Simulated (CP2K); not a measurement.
Runs of CP2K 2026.2 on HgTe (Coloradoite). Symmetry: F-43m, No. 216, cubic system. Conventional cell: a = 6.429 Å, b = 6.429 Å, c = 6.429 Å, α = 90.00°, β = 90.00°, γ = 90.00°. Around Hg (site symmetry -43m) lie 4 Te at 2.78 Å. Te (site symmetry -43m) has 4 Hg at 2.78 Å as nearest neighbours. 

```csv
task,level,potentials or basis,cell,k mesh,smearing,EPS_DEFAULT,NGRIDS,EXTRAPOLATION,D3 from the s-dftd3 library (D3_REFERENCE_CODE),optimiser,gap on the mesh (eV),pressure (GPa),relaxed volume (Å³/atom)
relaxation of cell and atoms,RPBE+D3,"POTENTIAL_UZH Hg GTH-PBE-q12, Te GTH-PBE-q6; DZVP-MOLOPT-PBE-GTH basis",relaxed,6 × 6 × 6,fermi-dirac 0.05 eV,1.0E-9,4,USE_PREV_P,yes,BFGS,none,0.0,36.48
single point,PBEsol,"POTENTIAL_UZH Hg GTH-PBE-q12, Te GTH-PBE-q6; TZVP-MOLOPT-PBE-GTH basis",as given,7 × 7 × 7,fermi-dirac 0.05 eV,1.0E-10,4,-,-,-,none,3.4,-
relaxation of cell and atoms,RPBE+D3(BJ)+ATM,"POTENTIAL_UZH Hg GTH-PBE-q12, Te GTH-PBE-q6; DZVP-MOLOPT-PBE-GTH basis",relaxed,6 × 6 × 6,fermi-dirac 0.05 eV,1.0E-9,4,USE_PREV_P,yes,BFGS,none,0.0,(b)
relaxation of cell and atoms,RPBE+D4,"POTENTIAL_UZH Hg GTH-PBE-q12, Te GTH-PBE-q6; DZVP-MOLOPT-PBE-GTH basis",relaxed,6 × 6 × 6,fermi-dirac 0.05 eV,1.0E-9,4,USE_PREV_P,-,BFGS,none,0.0,35.26
single point,PBEsol,"POTENTIAL_UZH Hg GTH-PBE-q12, Te GTH-PBE-q6; TZVP-MOLOPT-PBE-GTH basis","atoms moved at random, drawn with an rms of 0.05 Å",7 × 7 × 7,fermi-dirac 0.05 eV,1.0E-10,5,-,-,-,none,3.4,-
relaxation of cell and atoms,RPBE,"POTENTIAL_UZH Hg GTH-PBE-q12, Te GTH-PBE-q6; DZVP-MOLOPT-PBE-GTH basis",relaxed,6 × 6 × 6,fermi-dirac 0.05 eV,1.0E-9,4,USE_PREV_P,-,BFGS,(a),0.0,38.76
```

Alike in all rows: no spin polarisation.

Fill in the values left out.

(a) 0.07; (b) 31.74.

Caveats: the potentials were made for another functional, which shifts forces and pressure; the basis of atomic orbitals isn't converged, which shifts pressures, moduli and gaps; the run breaks the cell's symmetry a little (some runs); pairwise dispersion overbinds metals, which lowers pressure and volume (some runs); with these potentials and basis sets, volumes of gold and of layered tellurides can stand 1.5 % and more from those of plane-wave programs (some runs); the volume moved by over 15 % at a fixed basis, so the end points are rough (some runs); spin-orbit coupling is left out, which moves the levels of the heavy elements (some runs).

A k mesh can miss the band edges, and the runs leave out spin-orbit coupling on Hg, Te.

A gap of «none» marks a metal or a gap under the smearing width.

Runs at the PBE level aren't shown here.

Timing: 6 timed runs behind this (inputs of 2 atoms) took 19 s to 1.7 min of wall time each (median 77 s), on one thread of AMD EPYC 9R45 (Zen 5) or Arm Neoverse V1. Of these: PBEsol single point (2 runs), 19 to 22 s each; RPBE+D4 cell relaxation, 76 s; RPBE+D3 cell relaxation, 78 s; RPBE cell relaxation, 93 s. Launch command of the longest: `OMP_NUM_THREADS=1 cp2k.psmp -i hgte_vcrelax.inp -o hgte_vcrelax.out`. The times give a sense of scale, and aren't a controlled comparison. The hosts were shared, so the times are rough.
